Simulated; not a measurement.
# HBr: the band gap up the ladder of functionals

An exercise on one series of results from a longer session: the logs are not shown, and one member is left open.

The runs shown are made with an electronic-structure code. PAW datasets, plane waves. (Simulation; spin polarisation is off.)

### The structure to begin with

The cell was relaxed beforehand with r2SCAN+rVV10.

The symmetry is Cmc2_1 (No. 36, orthorhombic); conventional cell a = 6.113 Å, b = 5.226 Å, c = 5.383 Å, 21.49 Å³ an atom. Around H lie 1 Br at 1.45 Å; around Br lie 1 H at 1.45 Å.

As a file:

```
CELL_PARAMETERS angstrom
3.05628 -2.61301 0.00000
3.05628 2.61301 0.00000
0.00000 0.00000 5.38278
ATOMIC_POSITIONS crystal
H 0.94010 0.05990 0.18434
H 0.05990 0.94010 0.68434
Br 0.74271 0.25729 0.99466
Br 0.25729 0.74271 0.49466
```

The first run:

File input.yaml:

```yaml
crystal:
  lattice:
    - [3.0562773598, -2.6130100663, 0.0]
    - [3.0562773598, 2.6130100663, 0.0]
    - [0.0, 0.0, 5.382779717]
  atoms:
    - { symbol: H, position: [0.940096432, 0.059903568, 0.1843387224] }
    - { symbol: H, position: [0.059903568, 0.940096432, 0.6843387224] }
    - { symbol: Br, position: [0.7427133868, 0.2572866132, -0.0053387224] }
    - { symbol: Br, position: [0.2572866132, 0.7427133868, 0.4946612776] }
kpoints:
  mp_grid: { grid: [6, 6, 6] }
  band_path:
    path:
      - [[0.0, 0.0, 0.0], [0.5, 0.5, 0.0], [0.5672587271027, 0.4327412728973, 0.0]]
      - [[0.4327412728973, -0.4327412728973, 0.0], [0.0, 0.0, 0.0], [0.0, 0.0, -0.5], [0.4327412728973, -0.4327412728973, -0.5]]
      - [[0.5672587271027, 0.4327412728973, -0.5], [0.5, 0.5, -0.5], [0.5, 0.5, 0.0]]
      - [[0.0, 0.0, 0.0], [0.5, -4.287645737819e-17, 0.0], [0.5, -4.287645737819e-17, -0.5], [0.0, 0.0, -0.5], [0.5, 0.5, -0.5]]
    npoints: 10
hamiltonian:
  xc: pbe
scf:
  occupations: { method: fermi_dirac, width: 0.02 }
  n_extra_bands: 5
output:
  forces: true
  stress: true
  eigenvalues: true
```

Launch:

```
$ dft run input.yaml --threads 2 --pin off --max-ram 2211MiB --backend cpu --events-out ev --progress --plain --runs-dir out
```

Steps of the session up to this table: PBE band path; r2SCAN at the same geometry; Single point with HSE06; PBE+SOC at the same geometry; Single point with PBE0; LDA at the same geometry; G0W0 on PBE; One-shot GW from PBE; Single point with DDH-PBE0; HSE06+SOC; Hartree-Fock at the same geometry; LC-ωPBE at the same geometry.

One table of the session follows, with a row left open; its other results are not shown here.

```
                     level  gap (eV)
                       PBE      4.61
                    r2SCAN      5.24
                     HSE06      5.93
                   PBE+SOC      4.54
                      PBE0         ?
                       LDA      4.22
G0W0@PBE (256 empty bands)      7.18
G0W0@PBE (637 empty bands)      7.28
                  DDH-PBE0      7.40
                 HSE06+SOC      5.84
              Hartree-Fock     12.87
                   LC-ωPBE     11.25
```

Q: Estimate the row for PBE0 from the others.

The run gave: gap (eV): 6.65. In the column «gap (eV)» it lies between HSE06 (5.93) and G0W0@PBE (256 empty bands) (7.18).

Meshes: PBE 6×6×6, r2SCAN 6×6×6, HSE06 4×4×4, PBE+SOC 6×6×6, PBE0 4×4×4, LDA 6×6×6, DDH-PBE0 4×4×4, HSE06+SOC 4×4×4, Hartree-Fock 4×4×4, LC-ωPBE 4×4×4.

What this shows: The gap runs from 4.22 eV (LDA) to 12.87 eV (Hartree-Fock). Against G0W0@PBE, PBE is short by 2.67 eV, at 63 % of it, and r2SCAN 72 %. PBE0 lies 0.72 eV above HSE06, which differs from it by screening the long-range exchange. Hartree-Fock lies above G0W0@PBE by 5.6 eV. G0W0 here is at a finite number of bands, screening cutoff and k mesh, not at the basis limit.

Caveats from the session: Warnings in the runs' records: stress scf threshold loose, stress exchange threshold loose.

Run times: 12 timed runs behind this (inputs of 4 atoms) took 1.8 s to 10 min of wall time each (median 28 s), on 2 threads of AMD EPYC 9R45 (Zen 5). Of these: LDA single point, 1.8 s; PBE band structure, 2.4 s; r2SCAN single point, 3.5 s; LC-wPBE single point, 18 s; PBE0 single point, 26 s; HSE06 single point, 29 s. Each time covers all that its run computed. The hosts were shared, so the times are rough. The program was a development build.
